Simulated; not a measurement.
Runs of the program on Li2S. Symmetry: Fm-3m, No. 225, cubic system. Conventional cell: a = 5.689 Å, b = 5.689 Å, c = 5.689 Å, α = 90.00°, β = 90.00°, γ = 90.00°. Around S (site symmetry m-3m) lie 8 Li at 2.46 Å. Li (site symmetry -43m) has 4 S at 2.46 Å as nearest neighbours.

```tsv
task	level	cell	points for each segment of the path	gap on the mesh (eV)	pressure (GPa)	relaxed volume (Å³/atom)
band structure	PBEsol	as given	14	3.22	(c)	-
band structure	revPBE	as given	14	3.51	(d)	-
relaxation of cell and atoms	RPBE	relaxed	-	3.58	0.0	16.10
relaxation of cell and atoms	PBEsol	relaxed	-	3.20	0.0	15.07
band structure	LDA	as given	14	3.17	(a)	-
relaxation of cell and atoms	LDA	relaxed	-	3.12	0.0	14.38
band structure	RPBE	as given	14	3.55	(b)	-
```

Alike in all rows: potentials or basis built-in PAW; no spin polarisation; k mesh 8 × 8 × 8; cutoff (eV) 420; smearing fermi-dirac 0.05 eV.

**Question.** Fill in the values left out.

**Answer.** (a) -2.6; (b) 2.1; (c) -0.7; (d) 1.9.

Caveats: the PAW data sets come from PBE, with cores solved anew for the run's functional, which leaves a small shift of forces and pressure; the plane-wave basis is chosen anew once the cell has moved, so the energies of steps on either side of that aren't comparable (some runs).

A k mesh can miss the band edges.

Runs at the PBE level aren't shown here.

Wall-clock times with 3 atoms in the input: PBEsol band structure, 1 s; revPBE band structure, 1 s; LDA band structure, 1.1 s; RPBE band structure, 1.4 s; PBEsol cell relaxation, 1.4 s; RPBE cell relaxation, 1.4 s; LDA cell relaxation, 1.5 s. They ran on 2 threads of Intel Xeon Platinum 8488C (Sapphire Rapids). This isn't a like-for-like benchmark. The hosts were shared with other jobs. The program was a development build.
